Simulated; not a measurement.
Input, command and steps of a relaxation.

```yaml
crystal:
  lattice:
    - [6.76293413, 0.0, 0.0]
    - [0.0, 5.06847827, 0.0]
    - [0.0, 0.0, 7.15071229]
  atoms:
    - { symbol: As, position: [0.2091962, 0.46029721, 0.7558717] }
    - { symbol: As, position: [0.7908038, 0.53970279, 0.2558717] }
    - { symbol: As, position: [0.7091962, 0.03970279, 0.7558717] }
    - { symbol: As, position: [0.2908038, 0.96029721, 0.2558717] }
    - { symbol: F, position: [0.31949315, 0.18731848, 0.64480478] }
    - { symbol: F, position: [0.68050685, 0.81268152, 0.14480478] }
    - { symbol: F, position: [0.81949315, 0.31268152, 0.64480478] }
    - { symbol: F, position: [0.18050685, 0.68731848, 0.14480478] }
    - { symbol: F, position: [0.06065915, 0.09848772, 0.31113505] }
    - { symbol: F, position: [0.93934085, 0.90151228, 0.81113505] }
    - { symbol: F, position: [0.56065915, 0.40151228, 0.31113505] }
    - { symbol: F, position: [0.43934085, 0.59848772, 0.81113505] }
    - { symbol: F, position: [0.30965621, 0.13145397, 0.04299047] }
    - { symbol: F, position: [0.69034379, 0.86854603, 0.54299047] }
    - { symbol: F, position: [0.80965621, 0.36854603, 0.04299047] }
    - { symbol: F, position: [0.19034379, 0.63145397, 0.54299047] }
basis:
  ecutwfc: 420
kpoints:
  mp_grid: { grid: [4, 4, 4] }
hamiltonian:
  xc: pbe
  dispersion: d3bj
scf:
  occupations: { method: gaussian, width: 0.02 }
output:
  forces: true
  stress: true
  eigenvalues: true
  write_density: true
  write_potential: true
  elf: true
  volumetric_format: npy
relax:
  adjacent_minimum: "off"
  f_tol: 0.02
  max_steps: 70
  cell: { stress_tol: 0.1 }
```

```bash
dft run input.yaml --threads 4 --pin off --max-ram 9216MiB --backend cpu --events-out ev --progress --plain --runs-dir out
```

Method: DFT PBE+D3(BJ), scalar-relativistic, plane waves, PAW.

Of 13 frames 10 are shown, positions in Å and forces in eV/Å; the SCF threshold varies from step to step. Steps run on the plane waves of an earlier cell, with a Pulay correction in the pressure. The basis is chosen afresh for the last frame, the zero of the energies, and can be on the way; energy and pressure step there, also at an unchanged geometry. Here that happened at steps 7 (-4 meV/atom, 0.4 GPa), 11 (-2 meV/atom, 0.1 GPa); the frames before carry an error of that size. The mark taken_back stands on steps that the optimiser undid.

```xyz
16
Lattice="6.7629 0.0000 0.0000 0.0000 5.0685 0.0000 0.0000 0.0000 7.1507" Properties=species:S:1:pos:R:3:forces:R:3 pbc="T T T" step=1 free_energy_over_end_meV_per_atom=7.53 pressure_GPa=3.13
As    1.4148    2.3330    5.4050   -0.4170   -0.0130    0.3660
As    5.3482    2.7355    1.8297    0.4170    0.0130    0.3660
As    4.7962    0.2012    5.4050   -0.4170    0.0130    0.3660
As    1.9667    4.8672    1.8297    0.4170   -0.0130    0.3660
F     2.1607    0.9494    4.6108    0.1480   -0.3890   -0.1650
F     4.6022    4.1191    1.0355   -0.1480    0.3890   -0.1650
F     5.5422    1.5848    4.6108    0.1480    0.3890   -0.1650
F     1.2208    3.4837    1.0355   -0.1480   -0.3890   -0.1650
F     0.4102    0.4992    2.2248   -0.3640    0.1820    0.1570
F     6.3527    4.5693    5.8002    0.3640   -0.1820    0.1570
F     3.7917    2.0351    2.2248   -0.3640   -0.1820    0.1570
F     2.9712    3.0334    5.8002    0.3640    0.1820    0.1570
F     2.0942    0.6663    0.3074    0.0890    0.2240   -0.3590
F     4.6688    4.4022    3.8828   -0.0890   -0.2240   -0.3590
F     5.4757    1.8680    0.3074    0.0890   -0.2240   -0.3590
F     1.2873    3.2005    3.8828   -0.0890    0.2240   -0.3590
16
Lattice="6.9348 0.0000 0.0000 0.0000 5.1927 0.0000 0.0000 0.0000 7.3197" Properties=species:S:1:pos:R:3:forces:R:3 pbc="T T T" step=2 free_energy_over_end_meV_per_atom=7.53 pressure_GPa=0.13
As    1.4853    2.4134    5.5117   -0.1480   -0.0210    0.1080
As    5.4495    2.7793    1.8518    0.1480    0.0210    0.1080
As    4.9527    0.1830    5.5117   -0.1480    0.0210    0.1080
As    1.9821    5.0097    1.8518    0.1480   -0.0210    0.1080
F     2.2395    1.0135    4.7356    0.0490   -0.1640   -0.0540
F     4.6953    4.1791    1.0758   -0.0490    0.1640   -0.0540
F     5.7069    1.5828    4.7356    0.0490    0.1640   -0.0540
F     1.2279    3.6099    1.0758   -0.0490   -0.1640   -0.0540
F     0.4294    0.5283    2.2751   -0.1420    0.0880    0.0790
F     6.5054    4.6643    5.9349    0.1420   -0.0880    0.0790
F     3.8968    2.0680    2.2751   -0.1420   -0.0880    0.0790
F     3.0380    3.1247    5.9349    0.1420    0.0880    0.0790
F     2.1094    0.6884    0.3223    0.0510    0.0960   -0.1330
F     4.8253    4.5042    3.9822   -0.0510   -0.0960   -0.1330
F     5.5768    1.9079    0.3223    0.0510   -0.0960   -0.1330
F     1.3580    3.2848    3.9822   -0.0510    0.0960   -0.1330
16
Lattice="6.8075 0.0000 0.0000 0.0000 5.1457 0.0000 0.0000 0.0000 7.2354" Properties=species:S:1:pos:R:3:forces:R:3 pbc="T T T" step=4 free_energy_over_end_meV_per_atom=7.55 pressure_GPa=-1.51 taken_back
As    1.4069    2.3994    5.4741    0.6380    0.0570   -0.5040
As    5.4006    2.7463    1.8564   -0.6380   -0.0570   -0.5040
As    4.8107    0.1734    5.4741    0.6380   -0.0570   -0.5040
As    1.9968    4.9723    1.8564   -0.6380    0.0570   -0.5040
F     2.1945    0.9954    4.6721   -0.1970    0.1850    0.1810
F     4.6130    4.1503    1.0544    0.1970   -0.1850    0.1810
F     5.5982    1.5774    4.6721   -0.1970   -0.1850    0.1810
F     1.2093    3.5682    1.0544    0.1970    0.1850    0.1810
F     0.4092    0.5452    2.2520    0.3530   -0.1140    0.0260
F     6.3983    4.6005    5.8697   -0.3530    0.1140    0.0260
F     3.8130    2.0277    2.2520    0.3530    0.1140    0.0260
F     2.9945    3.1180    5.8697   -0.3530   -0.1140    0.0260
F     2.1075    0.7026    0.2984    0.0670   -0.1480    0.2970
F     4.7000    4.4431    3.9161   -0.0670    0.1480    0.2970
F     5.5112    1.8703    0.2984    0.0670    0.1480    0.2970
F     1.2963    3.2754    3.9161   -0.0670   -0.1480    0.2970
16
Lattice="6.8392 0.0000 0.0000 0.0000 5.1508 0.0000 0.0000 0.0000 7.2743" Properties=species:S:1:pos:R:3:forces:R:3 pbc="T T T" step=5 free_energy_over_end_meV_per_atom=4.40 pressure_GPa=-0.04
As    1.4492    2.3882    5.4810    0.0210    0.0100   -0.0180
As    5.3900    2.7626    1.8439   -0.0210   -0.0100   -0.0180
As    4.8688    0.1872    5.4810    0.0210   -0.0100   -0.0180
As    1.9704    4.9636    1.8439   -0.0210    0.0100   -0.0180
F     2.2142    0.9833    4.7014   -0.0090    0.0080    0.0020
F     4.6250    4.1675    1.0643    0.0090   -0.0080    0.0020
F     5.6338    1.5921    4.7014   -0.0090   -0.0080    0.0020
F     1.2054    3.5587    1.0643    0.0090    0.0080    0.0020
F     0.4148    0.5367    2.2750    0.0110   -0.0030    0.0000
F     6.4244    4.6141    5.9121   -0.0110    0.0030    0.0000
F     3.8344    2.0387    2.2750    0.0110    0.0030    0.0000
F     3.0048    3.1121    5.9121   -0.0110   -0.0030    0.0000
F     2.1041    0.6893    0.3075    0.0010   -0.0090    0.0160
F     4.7351    4.4615    3.9447   -0.0010    0.0090    0.0160
F     5.5237    1.8861    0.3075    0.0010    0.0090    0.0160
F     1.3155    3.2647    3.9447   -0.0010   -0.0090    0.0160
16
Lattice="6.8433 0.0000 0.0000 0.0000 5.1507 0.0000 0.0000 0.0000 7.2771" Properties=species:S:1:pos:R:3:forces:R:3 pbc="T T T" step=6 free_energy_over_end_meV_per_atom=4.44 pressure_GPa=0.00
As    1.4514    2.3912    5.4828   -0.0020   -0.0010   -0.0020
As    5.3919    2.7595    1.8442    0.0020    0.0010   -0.0020
As    4.8731    0.1842    5.4828   -0.0020    0.0010   -0.0020
As    1.9702    4.9665    1.8442    0.0020   -0.0010   -0.0020
F     2.2136    0.9857    4.7026    0.0000    0.0020    0.0010
F     4.6297    4.1650    1.0641    0.0000   -0.0020    0.0010
F     5.6352    1.5896    4.7026    0.0000   -0.0020    0.0010
F     1.2081    3.5611    1.0641    0.0000    0.0020    0.0010
F     0.4149    0.5383    2.2757   -0.0010    0.0010    0.0000
F     6.4284    4.6124    5.9143    0.0010   -0.0010    0.0000
F     3.8366    2.0370    2.2757   -0.0010   -0.0010    0.0000
F     3.0067    3.1137    5.9143    0.0010    0.0010    0.0000
F     2.1046    0.6920    0.3088    0.0000    0.0000    0.0010
F     4.7387    4.4586    3.9474    0.0000    0.0000    0.0010
F     5.5263    1.8833    0.3088    0.0000    0.0000    0.0010
F     1.3170    3.2674    3.9474    0.0000    0.0000    0.0010
16
Lattice="6.8765 0.0000 0.0000 0.0000 5.1854 0.0000 0.0000 0.0000 7.3266" Properties=species:S:1:pos:R:3:forces:R:3 pbc="T T T" step=8 free_energy_over_end_meV_per_atom=1.47 pressure_GPa=0.18
As    1.4613    2.4114    5.5130   -0.0020    0.0040    0.0030
As    5.4151    2.7740    1.8497    0.0020   -0.0040    0.0030
As    4.8996    0.1813    5.5130   -0.0020   -0.0040    0.0030
As    1.9769    5.0041    1.8497    0.0020    0.0040    0.0030
F     2.2257    1.0056    4.7382    0.0020    0.0000   -0.0020
F     4.6508    4.1798    1.0750   -0.0020    0.0000   -0.0020
F     5.6639    1.5871    4.7382    0.0020    0.0000   -0.0020
F     1.2126    3.5983    1.0750   -0.0020    0.0000   -0.0020
F     0.4257    0.5442    2.2891   -0.0010    0.0010   -0.0020
F     6.4508    4.6412    5.9523    0.0010   -0.0010   -0.0020
F     3.8640    2.0485    2.2891   -0.0010   -0.0010   -0.0020
F     3.0125    3.1369    5.9523    0.0010    0.0010   -0.0020
F     2.1093    0.6967    0.3163    0.0000    0.0000    0.0010
F     4.7671    4.4886    3.9796    0.0000    0.0000    0.0010
F     5.5476    1.8960    0.3163    0.0000    0.0000    0.0010
F     1.3289    3.2894    3.9796    0.0000    0.0000    0.0010
16
Lattice="6.9158 0.0000 0.0000 0.0000 5.2120 0.0000 0.0000 0.0000 7.3587" Properties=species:S:1:pos:R:3:forces:R:3 pbc="T T T" step=9 free_energy_over_end_meV_per_atom=2.48 pressure_GPa=-0.20
As    1.4775    2.4224    5.5374    0.0290   -0.0020   -0.0370
As    5.4384    2.7896    1.8580   -0.0290    0.0020   -0.0370
As    4.9354    0.1836    5.5374    0.0290    0.0020   -0.0370
As    1.9805    5.0284    1.8580   -0.0290   -0.0020   -0.0370
F     2.2377    1.0164    4.7565   -0.0080    0.0320    0.0260
F     4.6781    4.1956    1.0771    0.0080   -0.0320    0.0260
F     5.6957    1.5896    4.7565   -0.0080   -0.0320    0.0260
F     1.2202    3.6223    1.0771    0.0080    0.0320    0.0260
F     0.4279    0.5434    2.2927    0.0310   -0.0130   -0.0110
F     6.4879    4.6686    5.9721   -0.0310    0.0130   -0.0110
F     3.8858    2.0626    2.2927    0.0310    0.0130   -0.0110
F     3.0300    3.1494    5.9721   -0.0310   -0.0130   -0.0110
F     2.1253    0.6972    0.3266   -0.0090   -0.0120    0.0220
F     4.7905    4.5148    4.0059    0.0090    0.0120    0.0220
F     5.5833    1.9088    0.3266   -0.0090    0.0120    0.0220
F     1.3326    3.3032    4.0059    0.0090   -0.0120    0.0220
16
Lattice="6.9096 0.0000 0.0000 0.0000 5.2075 0.0000 0.0000 0.0000 7.3554" Properties=species:S:1:pos:R:3:forces:R:3 pbc="T T T" step=10 free_energy_over_end_meV_per_atom=2.26 pressure_GPa=0.00
As    1.4744    2.4260    5.5316   -0.0020   -0.0010    0.0020
As    5.4352    2.7816    1.8539    0.0020    0.0010    0.0020
As    4.9292    0.1778    5.5316   -0.0020    0.0010    0.0020
As    1.9804    5.0297    1.8539    0.0020   -0.0010    0.0020
F     2.2413    1.0209    4.7595    0.0010   -0.0010   -0.0010
F     4.6683    4.1866    1.0818   -0.0010    0.0010   -0.0010
F     5.6961    1.5829    4.7595    0.0010    0.0010   -0.0010
F     1.2135    3.6247    1.0818   -0.0010   -0.0010   -0.0010
F     0.4323    0.5520    2.2948   -0.0010    0.0010    0.0010
F     6.4773    4.6556    5.9725    0.0010   -0.0010    0.0010
F     3.8870    2.0518    2.2948   -0.0010   -0.0010    0.0010
F     3.0225    3.1557    5.9725    0.0010    0.0010    0.0010
F     2.1157    0.7000    0.3214    0.0000    0.0020   -0.0020
F     4.7939    4.5076    3.9991    0.0000   -0.0020   -0.0020
F     5.5705    1.9038    0.3214    0.0000   -0.0020   -0.0020
F     1.3391    3.3037    3.9991    0.0000    0.0020   -0.0020
16
Lattice="6.9247 0.0000 0.0000 0.0000 5.2223 0.0000 0.0000 0.0000 7.3745" Properties=species:S:1:pos:R:3:forces:R:3 pbc="T T T" step=12 free_energy_over_end_meV_per_atom=0.44 pressure_GPa=0.02
As    1.4791    2.4360    5.5431    0.0000    0.0000    0.0000
As    5.4456    2.7863    1.8558    0.0000    0.0000    0.0000
As    4.9415    0.1752    5.5431    0.0000    0.0000    0.0000
As    1.9832    5.0471    1.8558    0.0000    0.0000    0.0000
F     2.2489    1.0316    4.7732    0.0000    0.0010    0.0000
F     4.6758    4.1906    1.0860    0.0000   -0.0010    0.0000
F     5.7112    1.5795    4.7732    0.0000   -0.0010    0.0000
F     1.2135    3.6427    1.0860    0.0000    0.0010    0.0000
F     0.4377    0.5576    2.3004    0.0010    0.0000    0.0000
F     6.4870    4.6646    5.9877   -0.0010    0.0000    0.0000
F     3.9000    2.0535    2.3004    0.0010    0.0000    0.0000
F     3.0247    3.1687    5.9877   -0.0010    0.0000    0.0000
F     2.1180    0.7035    0.3241    0.0000    0.0000    0.0000
F     4.8067    4.5187    4.0113    0.0000    0.0000    0.0000
F     5.5804    1.9076    0.3241    0.0000    0.0000    0.0000
F     1.3443    3.3146    4.0113    0.0000    0.0000    0.0000
16
Lattice="6.9247 0.0000 0.0000 0.0000 5.2223 0.0000 0.0000 0.0000 7.3745" Properties=species:S:1:pos:R:3:forces:R:3 pbc="T T T" step=13 free_energy_over_end_meV_per_atom=0.00 pressure_GPa=0.04
As    1.4791    2.4360    5.5431    0.0000    0.0000    0.0000
As    5.4456    2.7863    1.8558    0.0000    0.0000    0.0000
As    4.9415    0.1752    5.5431    0.0000    0.0000    0.0000
As    1.9832    5.0471    1.8558    0.0000    0.0000    0.0000
F     2.2489    1.0316    4.7732    0.0000    0.0010    0.0000
F     4.6758    4.1906    1.0860    0.0000   -0.0010    0.0000
F     5.7112    1.5795    4.7732    0.0000   -0.0010    0.0000
F     1.2135    3.6427    1.0860    0.0000    0.0010    0.0000
F     0.4377    0.5576    2.3004    0.0010    0.0000    0.0000
F     6.4870    4.6646    5.9877   -0.0010    0.0000    0.0000
F     3.9000    2.0535    2.3004    0.0010    0.0000    0.0000
F     3.0247    3.1687    5.9877   -0.0010    0.0000    0.0000
F     2.1180    0.7035    0.3241    0.0000    0.0000    0.0000
F     4.8067    4.5187    4.0113    0.0000    0.0000    0.0000
F     5.5804    1.9076    0.3241    0.0000    0.0000    0.0000
F     1.3443    3.3146    4.0113    0.0000    0.0000    0.0000
```

The run took 3.4 min on 4 threads of Intel(R) Xeon(R) Platinum 8488C (Sapphire Rapids), with other jobs on the host, peak memory 1.1 GiB.